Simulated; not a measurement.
ZrSeS:

```xyz
3
Lattice="3.7500 0.0000 0.0000 -1.8750 3.2476 0.0000 0.0000 0.0000 6.2348" Properties=species:S:1:pos:R:3 pbc="T T T"
Zr    0.0000    0.0000    0.0780
Se    1.8750    1.0825    4.6972
S     0.0000    2.1651    1.4596
```

The cell comes from a database or a generator and needn't be the stable form of this composition.

Program: an electronic-structure code. Alike in all runs: potentials or basis all-electron LAPW, scalar-relativistic; no spin polarisation; cell as given; k mesh 8 × 8 × 5; smearing fermi-dirac 0.05 eV; basis error allowed 0.002 eV/atom.

**Question.** Order these runs on this cell by their band gap on the k mesh, lowest first.
A. level PBEsol+U; U Zr d U = 6 eV; cutoff (eV) 213
B. level r2SCAN; cutoff (eV) 213
C. level PBEsol+U; U Zr d U = 8 eV; cutoff (eV) 213
D. level LDA; cutoff (eV) 212
E. level PBEsol+U; U Zr d U = 4 eV; cutoff (eV) 213

**Answer.** D (0.61 eV), B (1.02 eV), E (1.31 eV), A (1.80 eV), C (2.40 eV).

Caveats: U is the effective U less J, on atomic orbitals that reach past the spheres (some runs); an odd mesh through Γ misses points on the zone boundary, where band edges often lie (some runs).

Not every run made on this cell is shown here.

Cost: 5 timed runs behind this (inputs of 3 atoms) took 15 to 29 s of wall time each (median 27 s), on 2 threads of Intel Xeon Platinum 8259CL (Skylake/Cascade Lake) or Intel Xeon Platinum 8488C (Sapphire Rapids). The hosts were shared with other jobs. The program was a development build.
